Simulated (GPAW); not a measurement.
# InP (F-43m) in GPAW: settings compared

One crystal, InP, is run at these levels: MS2, r4SCAN, RPBE; tasks: equation of state, band structure, dielectric tensor, optical spectrum.

All numbers are computed with GPAW 26.7.0; they aren't measurements. Logs are shortened: lines on timing, memory, paths and dates and some standing lists are left out, and cuts for length are marked. The log counts tension as positive stress, the text compression.

**The experiment to reproduce.**

A printed reference work, data compilation reports, for a bulk crystal of InP at 1.6 K: band gap 1.4236 eV (direct).

The runs below are set against these values where they give the same quantity.

### 1 Starting point

It takes space group F-43m (No. 216, cubic). Conventional cell: a = 5.861 Å, b = 5.861 Å, c = 5.861 Å, α = 90.00°, β = 90.00°, γ = 90.00°. Around In (site symmetry -43m) lie 4 P at 2.54 Å. P (site symmetry -43m) has 4 In at 2.54 Å as nearest neighbours.

### 2 Equation of state, MS2

Input file run.py:

```python
import spglib
from ase import Atoms
from ase.eos import EquationOfState
from ase.io import Trajectory, read
from ase.units import GPa
from gpaw import GPAW, PW

atoms = read('InP.cif')
cell, positions, numbers = spglib.find_primitive(
    (atoms.cell[:], atoms.get_scaled_positions(), atoms.numbers), symprec=1e-4)
atoms = Atoms(numbers, cell=cell, scaled_positions=positions, pbc=True)

traj = Trajectory('eos.traj', 'w')
volumes, energies = [], []
for x in [0.94, 0.96, 0.98, 1.0, 1.02, 1.04, 1.06]:
    a = atoms.copy()
    a.set_cell(atoms.cell * x**(1 / 3), scale_atoms=True)
    calc = GPAW(mode=PW(600),
                xc='MGGA_X_MS2+GGA_C_REGTPSS',
                kpts={'size': (6, 6, 6), 'gamma': True},
                occupations={'name': 'fermi-dirac', 'width': 0.05},
                nbands=18,
                convergence={'density': 1e-05, 'energy': 1e-05},
                maxiter=150,
                txt=f'eos-{x:.2f}.txt')
    a.calc = calc
    energies.append(a.get_potential_energy(force_consistent=True))
    volumes.append(a.get_volume())
    p = -a.get_stress()[:3].mean() / GPa
    calc.write(f'eos-{x:.2f}.gpw')
    traj.write(a)
    print(f'{x:.2f} {volumes[-1]:10.4f} A^3 {energies[-1]:14.6f} eV {p:9.3f} GPa', flush=True)

v0, e0, B = EquationOfState(volumes, energies, eos='birchmurnaghan').fit()
print(f'V0 = {v0:.4f} A^3, E0 = {e0:.6f} eV, B0 = {B / GPa:.2f} GPa')
```

Input file InP.cif:

```cif
data_InP
_cell_length_a 5.86100000
_cell_length_b 5.86100000
_cell_length_c 5.86100000
_cell_angle_alpha 90.00000000
_cell_angle_beta 90.00000000
_cell_angle_gamma 90.00000000
_space_group_name_H-M_alt 'F-43m'
_space_group_name_Hall 'F -4 2 3'
_space_group_IT_number 216
loop_
_space_group_symop_operation_xyz
'x,y,z'
'y,-x,-z'
'-x,-y,z'
'-y,x,-z'
'x,-y,-z'
'y,x,z'
'-x,y,-z'
'-y,-x,z'
'z,x,y'
'-z,y,-x'
'z,-x,-y'
'-z,-y,x'
'-z,x,-y'
'z,y,x'
'-z,-x,y'
'z,-y,-x'
'y,z,x'
'-x,-z,y'
'-y,z,-x'
'x,-z,-y'
'-y,-z,x'
'x,z,y'
'y,-z,-x'
'-x,z,-y'
'x,y+1/2,z+1/2'
'y,-x+1/2,-z+1/2'
'-x,-y+1/2,z+1/2'
'-y,x+1/2,-z+1/2'
'x,-y+1/2,-z+1/2'
'y,x+1/2,z+1/2'
'-x,y+1/2,-z+1/2'
'-y,-x+1/2,z+1/2'
'z,x+1/2,y+1/2'
'-z,y+1/2,-x+1/2'
'z,-x+1/2,-y+1/2'
'-z,-y+1/2,x+1/2'
'-z,x+1/2,-y+1/2'
'z,y+1/2,x+1/2'
'-z,-x+1/2,y+1/2'
'z,-y+1/2,-x+1/2'
'y,z+1/2,x+1/2'
'-x,-z+1/2,y+1/2'
'-y,z+1/2,-x+1/2'
'x,-z+1/2,-y+1/2'
'-y,-z+1/2,x+1/2'
'x,z+1/2,y+1/2'
'y,-z+1/2,-x+1/2'
'-x,z+1/2,-y+1/2'
'x+1/2,y,z+1/2'
'y+1/2,-x,-z+1/2'
'-x+1/2,-y,z+1/2'
'-y+1/2,x,-z+1/2'
'x+1/2,-y,-z+1/2'
'y+1/2,x,z+1/2'
'-x+1/2,y,-z+1/2'
'-y+1/2,-x,z+1/2'
'z+1/2,x,y+1/2'
'-z+1/2,y,-x+1/2'
'z+1/2,-x,-y+1/2'
'-z+1/2,-y,x+1/2'
'-z+1/2,x,-y+1/2'
'z+1/2,y,x+1/2'
'-z+1/2,-x,y+1/2'
'z+1/2,-y,-x+1/2'
'y+1/2,z,x+1/2'
'-x+1/2,-z,y+1/2'
'-y+1/2,z,-x+1/2'
'x+1/2,-z,-y+1/2'
'-y+1/2,-z,x+1/2'
'x+1/2,z,y+1/2'
'y+1/2,-z,-x+1/2'
'-x+1/2,z,-y+1/2'
'x+1/2,y+1/2,z'
'y+1/2,-x+1/2,-z'
'-x+1/2,-y+1/2,z'
'-y+1/2,x+1/2,-z'
'x+1/2,-y+1/2,-z'
'y+1/2,x+1/2,z'
'-x+1/2,y+1/2,-z'
'-y+1/2,-x+1/2,z'
'z+1/2,x+1/2,y'
'-z+1/2,y+1/2,-x'
'z+1/2,-x+1/2,-y'
'-z+1/2,-y+1/2,x'
'-z+1/2,x+1/2,-y'
'z+1/2,y+1/2,x'
'-z+1/2,-x+1/2,y'
'z+1/2,-y+1/2,-x'
'y+1/2,z+1/2,x'
'-x+1/2,-z+1/2,y'
'-y+1/2,z+1/2,-x'
'x+1/2,-z+1/2,-y'
'-y+1/2,-z+1/2,x'
'x+1/2,z+1/2,y'
'y+1/2,-z+1/2,-x'
'-x+1/2,z+1/2,-y'
loop_
_atom_site_label
_atom_site_type_symbol
_atom_site_symmetry_multiplicity
_atom_site_Wyckoff_symbol
_atom_site_fract_x
_atom_site_fract_y
_atom_site_fract_z
_atom_site_occupancy
In1 In 4 a 0.0000000000 0.0000000000 0.0000000000 1
P1 P 4 c 0.2500000000 0.2500000000 0.2500000000 1
```

Potentials or basis: GPAW PAW data sets (gpaw-data 1.2.1), pw.

Launch:

```bash
$ OMP_NUM_THREADS=1 python run.py
```

What it wrote:

```text
__  _  _
 | _ |_)|_||  |
 |__||  | ||/\| - 26.7.0

Input parameters:
  mode=PW(ecut=600.0),
  convergence={'density': 1e-05, 'energy': 1e-05},
  kpts=MonkhorstPack(size=(6, 6, 6), gamma=True),
  maxiter=150,
  nbands=18,
  occupations=Occupations(name='fermi-dirac', width=0.05),
  xc=XC(name='MGGA_X_MS2+GGA_C_REGTPSS')

Diagonalizing LCAO Hamiltonian
Converting LCAO to pw mode

           P

       In

Atoms  # Å, Bohr magnetons
|   | symbol |        x |        y |        z |    initial magnetic moments |
|---|--------|----------|----------|----------|-----------------------------|
| 0 |     In | 0.000000 | 0.000000 | 0.000000 | ( 0.0000,  0.0000,  0.0000) |
| 1 |      P | 1.435339 | 1.435339 | 1.435339 | ( 0.0000,  0.0000,  0.0000) |

Unit cell  # Å
| periodic |        x |        y |        z |  lengths |    angles |
|----------|----------|----------|----------|----------|-----------|
|      yes | 0.000000 | 2.870677 | 2.870677 | 4.059750 | 60.000000 |
|      yes | 2.870677 | 0.000000 | 2.870677 | 4.059750 | 60.000000 |
|      yes | 2.870677 | 2.870677 | 0.000000 | 4.059750 | 60.000000 |

Number of symmetries: 24
Symmetry operations  # r_c * U_cc + t_c -> r_c
|    | kind |            matrix            |
|----|------|------------------------------|
|  0 |  E   |  1, 0, 0,  0, 1, 0,  0, 0, 1 |
|  1 |  σ   |  1, 0, 0,  0, 0, 1,  0, 1, 0 |
|  2 |  σ   |  1, 0,-1,  0, 1,-1,  0, 0,-1 |
|  3 |  C3  |  1, 0,-1,  0, 0,-1,  0, 1,-1 |
|  4 |  C3  |  1,-1, 0,  0,-1, 1,  0,-1, 0 |
|  5 |  σ   |  1,-1, 0,  0,-1, 0,  0,-1, 1 |
|  6 |  σ   |  0, 1, 0,  1, 0, 0,  0, 0, 1 |
|  7 |  C3  |  0, 1, 0,  0, 0, 1,  1, 0, 0 |
|  8 |  C2  |  0, 1,-1,  1, 0,-1,  0, 0,-1 |
|  9 |  S4  |  0, 1,-1,  0, 0,-1,  1, 0,-1 |
| 10 |  C3  |  0, 0, 1,  1, 0, 0,  0, 1, 0 |
| 11 |  σ   |  0, 0, 1,  0, 1, 0,  1, 0, 0 |
| 12 |  S4  |  0, 0,-1,  1, 0,-1,  0, 1,-1 |
| 13 |  C3  |  0, 0,-1,  0, 1,-1,  1, 0,-1 |
| 14 |  S4  |  0,-1, 1,  1,-1, 0,  0,-1, 0 |
| 15 |  C2  |  0,-1, 1,  0,-1, 0,  1,-1, 0 |
| 16 |  C3  |  0,-1, 0,  1,-1, 0,  0,-1, 1 |
| 17 |  S4  |  0,-1, 0,  0,-1, 1,  1,-1, 0 |
| 18 |  S4  | -1, 1, 0, -1, 0, 1, -1, 0, 0 |
| 19 |  C3  | -1, 1, 0, -1, 0, 0, -1, 0, 1 |
| 20 |  C3  | -1, 0, 1, -1, 1, 0, -1, 0, 0 |
| 21 |  S4  | -1, 0, 1, -1, 0, 0, -1, 1, 0 |
| 22 |  σ   | -1, 0, 0, -1, 1, 0, -1, 0, 1 |
| 23 |  C2  | -1, 0, 0, -1, 0, 1, -1, 1, 0 |

BZ-sampling:
  Number of BZ points: 216
  Number of IBZ points: 16

  Monkhorst-Pack size: [6, 6, 6]
  Monkhorst-Pack shift: [0.08333333333333333, 0.08333333333333333, 0.08333333333333333]

K-points  # in reciprocal-cell coordinates
|     |                                coordinates |     weight |
|-----|--------------------------------------------|------------|
|   0 | (  0.00000000,   0.00000000,   0.00000000) | 0.00462963 |
|   1 | (  0.16666667,   0.16666667,   0.00000000) | 0.02777778 |
|   2 | (  0.16666667,   0.16666667,   0.16666667) | 0.03703704 |
|   3 | (  0.33333333,   0.16666667,   0.16666667) | 0.05555556 |
|   4 | (  0.33333333,   0.33333333,  -0.33333333) | 0.05555556 |
|   5 | (  0.33333333,   0.33333333,   0.00000000) | 0.02777778 |
|   6 | (  0.33333333,   0.33333333,   0.16666667) | 0.11111111 |
|   7 | (  0.33333333,   0.33333333,   0.33333333) | 0.03703704 |
|   8 | (  0.50000000,   0.33333333,  -0.33333333) | 0.11111111 |
|   9 | (  0.50000000,   0.33333333,  -0.16666667) | 0.05555556 |
| ... |                                            |            |
|  15 | (  0.50000000,   0.50000000,   0.50000000) | 0.01851852 |

Plane wave coefficients: 1596
Cutoff: 600.0 eV

Spin-components: 1 (collinear spins)
Bands:           18
Projectors:      11
Spin-degeneracy: 2
Datatype:        complex128

Parallelization:
  kpt:    1
  domain: 1
  band:   1

Density:
  Valence electrons: 18.0
  Components: 1
  Grid points: [24 24 24]
  Charge: 0.0  # |e|

Potential:
  Grid points: [24 24 24]

species:
  In:
    name:    Indium
    Z:       49.0
    valence: 13
    core:    36
    charge:  0.0  # [|e|]
    compensation charges:
      type: gauss
      rc: 0.36  # [Å]
      lmax: 2
    cutoffs:
      filter: 2.09  # [Å]
      core: 2.48  # [Å]
    projectors
    | kind |    occ | energy [eV] | rcut [Å] |
    |------|--------|-------------|----------|
    |   5s |  2.000 |      -8.203 |    1.185 |
    |   5p |  1.000 |      -2.521 |    1.244 |
    |   4d | 10.000 |     -18.629 |    1.148 |
    |    s |        |      19.008 |    1.185 |
    |    p |        |      24.691 |    1.244 |
    |    d |        |       8.583 |    1.148 |

    Using partial waves for In as LCAO basis

  P:
    name:    Phosphorus
    Z:       15.0
    valence: 5
    core:    10
    charge:  0.0  # [|e|]
    compensation charges:
      type: gauss
      rc: 0.30  # [Å]
      lmax: 2
    cutoffs:
      filter: 1.69  # [Å]
      core: 1.81  # [Å]
    projectors
    | kind |    occ | energy [eV] | rcut [Å] |
    |------|--------|-------------|----------|
    |   3s |  2.000 |     -13.968 |    0.953 |
    |   3p |  3.000 |      -5.506 |    0.953 |
    |    s |        |      13.244 |    0.953 |
    |    p |        |      21.705 |    0.953 |
    |    d |        |       0.000 |    0.953 |

    Using partial waves for P as LCAO basis

Reference energy: -169278.333319  # eV

eigensolver:
  PPCG
  Converge bands: occupied
  niter=2

density mixing:
  MSR1-Mixer
  Pratt-step length: 0.05
  Maximum mixing coefficient: 0.75
  Old densities: 10
  SVD Regularization: 0.005
  Good broyden scale: 1.0
  Trust region scale: 1.0
  Backstep threshold: 4.0
  History deletion threshold: 6.0
  Fourier metric: weight=20.0, sigma=0.015

occupation numbers:
  Fermi-Dirac:
    width: 0.0500  # eV

poisson solver:
  ecut: 4800.0  # eV

xc functional:
  name: MGGA_X_MS2+GGA_C_REGTPSS with 2 nearest neighbor stencil

convergence criteria:
- Maximum integral of absolute [dens]ity change: 1e-05 electrons / valence electron
- Maximum [total energy] change in last 3 cyles: 1e-05 eV / valence electron
- Maximum integral of absolute [eigenst]ate change: 4e-08 eV^2 / valence electron
maximum number of iterations: 150

SCF iterations
|iter     | |      energy | eigst |  dens |
|---------|-|-------------|-------|-------|
|iter:   1| |  -16.220148 | +0.22 |       |
|iter:   2| |   -7.134046 | -0.34 | -1.10 |
|iter:   3| |   -6.973615 | -2.12 | -1.14 |
|iter:   4| |   -6.967643 | -2.13 | -1.30 |
|iter:   5| |   -7.002168 | -2.30 | -1.47 |
|iter:   6| |   -7.024183 | -2.51 | -1.65 |
|iter:   7| |   -7.026845 | -3.51 | -2.10 |
|iter:   8| |   -7.027187 | -4.41 | -2.36 |
|iter:   9| |   -7.027094 | -4.93 | -2.58 |
|iter:  10| |   -7.027020c| -5.91 | -2.80 |
|iter:  11| |   -7.026915c| -5.16 | -2.92 |
|iter:  12| |   -7.026918c| -6.68 | -3.85 |
|iter:  13| |   -7.026918c| -7.76c| -4.35 |
|iter:  14| |   -7.026918c| -8.57c| -4.81 |
|iter:  15| |   -7.026918c| -8.88c| -5.60c|

Converged in 15 steps
Energy contributions relative to reference atoms: (reference = -169278.333319)

Energy contributions:
  Kinetic:          24.760102
  Coulomb:         -21.531256
  Zero:              0.021543
  External:          0.000000
  Xc:              -10.277307
  Entropy:          -0.000000
  Spinorbit:         0.000000
  ----------------------------
  Free energy:      -7.026918
  Extrapolated:     -7.026918

dipole moment: (-21.984669, -21.984669, -21.984669)  # |e|*Ang

Fermi level: 6.149
Eigenvalues  # (at kpt = [0.000, 0.000, 0.000])
| band index |      eig [eV] | occ [0-2] |
|------------|---------------|-----------|
|          0 |        -8.867 |     2.000 |
|          1 |        -8.867 |     2.000 |
|          2 |        -8.867 |     2.000 |
|          3 |        -8.665 |     2.000 |
|          4 |        -8.665 |     2.000 |
|          5 |        -6.930 |     2.000 |
[... 10 lines left out ...]
|         16 |        17.016 |     0.000 |
|         17 |        17.016 |     0.000 |

Gap: 1.453 eV
Transition (v -> c):
  (s=0, k=0, n=8, [0.00, 0.00, 0.00]) -> (s=0, k=0, n=9, [0.00, 0.00, 0.00])
No difference between direct/indirect transitions

Stress tensor  # eV/Ang^3
|         x |         y |         z |
|-----------|-----------|-----------|
| -0.042391 | -0.000000 |  0.000000 |
| -0.000000 | -0.042391 |  0.000000 |
|  0.000000 |  0.000000 | -0.042391 |

# Writing to eos-0.94.gpw (mode='')
```

Run time: 5.7 min. Hardware: 1 thread of Arm Neoverse V1, shared host; peak memory 0.82 GiB.

Results:

| Item | Value |
| --- | --- |
| Equilibrium volume | 25.68 Å³/atom (rough: see the caveat) |
| Bulk modulus | 69 GPa (rough) |

Energy against volume, from the lowest point:
```csv
volume (Å³/atom),energy (meV/atom)
23.657,40.12
24.160,21.79
24.663,9.38
25.167,2.29
25.670,0.00
26.173,1.98
26.677,7.79
```

Caveat: the PAW data sets were made with another functional, which shifts forces and pressure a little.

(Continued in part 2 of 3.)
